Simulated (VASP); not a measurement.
Here is a VASP 6.6.1 calculation.

The input INCAR:

```
SYSTEM = EuZn2P2
  ALGO = Normal
  EDIFF = 1E-7
  ENCUT = 520
  GGA = PS
  ISIF = 2
  ISMEAR = -1
  ISPIN = 2
  KPAR = 2
  LASPH = .TRUE.
  LCHARG = .FALSE.
  LMAXMIX = 6
  LORBIT = 11
  LREAL = .FALSE.
  LWAVE = .FALSE.
  MAGMOM = 7 0 0 0 0
  NBANDS = 38
  NELM = 100
  PREC = Accurate
  SIGMA = 0.05
```

File KPOINTS:

```
k-points
0
G
  8 8 4
  0 0 0
```

File POSCAR:

```
EuZn2P2
1.0
    4.0641881185      0.0000000000      0.0000000000
   -2.0320940593      3.5196901564      0.0000000000
    0.0000000000      0.0000000000      6.9107270400
Eu Zn P
1 2 2
Direct
   -0.0058510000     -0.0003370000      0.0012630000
    0.3338250000      0.6641320000      0.6281870000
    0.6576820000      0.3328900000      0.3641370000
    0.3282850000      0.6660060000      0.2701270000
    0.6638200000      0.3171890000      0.7274120000
```

Potentials or basis: VASP PAW PBE potentials, release 64 (Eu, Zn, P).

Command:

```console
$ cat potpaw_PBE.64/Eu/POTCAR potpaw_PBE.64/Zn/POTCAR potpaw_PBE.64/P/POTCAR > POTCAR
$ mpirun -np 2 vasp_std > vasp.out
```

(1) Estimate the pressure.

(2) Predict the band gap on the k mesh.

(3) What does it give for the site moments?

(4) Estimate the net moment.

## Answers

(1) -3.0 GPa.

(2) none (metal or under the smearing width).

(3) Eu +6.56; Zn +0.01; P -0.03 μB.

(4) 6.99 μB per cell.

Caveat: the PAW data sets were made with another functional, which shifts forces and pressure a little; spin-orbit coupling is left out, which moves the levels of the heavy elements; a cell with one magnetic atom can't hold antiferromagnetic order, which such compounds often take; without U or exact exchange the f levels are misplaced, which can close gaps and shift moments and volumes.

Cost: the PBEsol single point behind this (5 atoms in its input) took 11 min of wall time on 2 MPI ranks of Intel Xeon Platinum 8488C (Sapphire Rapids). The host was shared, so the time is rough.
